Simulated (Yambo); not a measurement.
Crystal: BeSe.

```
Se Be
1.0
     0.00000    2.53500    2.53500
     2.53500    0.00000    2.53500
     2.53500    2.53500    0.00000
Se Be
1 1
Direct
  0.75000 0.75000 0.75000
  0.00000 0.00000 0.00000
```

Base run:

```yaml
Program: Yambo 5.3.0
Functional: PBE
Potentials_or_basis: PseudoDojo 0.4.1 SR PBE standard
Cutoff: 1197 eV
Density_cutoff: 4789 eV
k_mesh: 18 × 18 × 18
Occupations: fixed
Spin: no spin polarisation
```

Its results: band gap on the k mesh, mean-field level 2.54 eV, indirect (least direct gap 4.70 eV).

The run is repeated on the same cell with these changes: functional from PBE to PBEsol; potentials or basis from PseudoDojo 0.4.1 SR PBE standard to PseudoDojo 0.4.1 SR PBEsol standard. What comes out?

Band gap on the k mesh, mean-field level 2.39 eV, indirect (least direct gap 4.55 eV).

A k mesh can miss the band edges.

Of two timed runs behind this (inputs of 2 atoms), the shorter took 54 s of wall time and the longer 2.5 min, on one thread of Arm Neoverse V1 or Intel Xeon at 2.5 GHz (Skylake/Cascade Lake). The hosts were shared with other jobs. The ground-state runs before Yambo's aren't counted.
